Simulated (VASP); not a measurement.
CsH, 2 atoms in the cell. Symmetry: Fm-3m, No. 225, cubic system. The conventional cell has a = 6.429 Å, b = 6.429 Å, c = 6.429 Å, α = 90.00°, β = 90.00°, γ = 90.00°. Cs (site symmetry m-3m) has 6 H at 3.21 Å as nearest neighbours. Around H (site symmetry m-3m) lie 6 Cs at 3.21 Å.  The cell isn't the ideal one: volume scaled by 1.025.

| Property | Result |
| --- | --- |
| Program | VASP 6.6.1 |
| Task | single point |
| Functional | PBE |
| Potentials or basis | VASP PAW PBE potentials, release 64 (Cs_sv, H) |
| Cutoff | 520 eV |
| k mesh | 8 × 8 × 8 |
| Occupations | fermi-dirac, width 0.03 eV |
| Spin | no spin polarisation |
| Dipole correction | no |
| Further INCAR settings | ALGO = Fast; EDIFF = 1e-06; NBANDS = 12 |

Potentials or basis: VASP PAW PBE potentials, release 64 (Cs_sv, H).

Command:

```sh
$ cat potpaw_PBE.64/Cs_sv/POTCAR potpaw_PBE.64/H/POTCAR > POTCAR
$ mpirun -np 1 vasp_std > vasp.out
```

Hardware: 1 thread of AMD EPYC 9R45 (Zen 5) (shared host).

How long does it take, and how much memory?

It took 16 s on 1 thread of AMD EPYC 9R45 (Zen 5) (shared host), peak memory 0.17 GiB. Counts: scf iterations 13, k points 29.
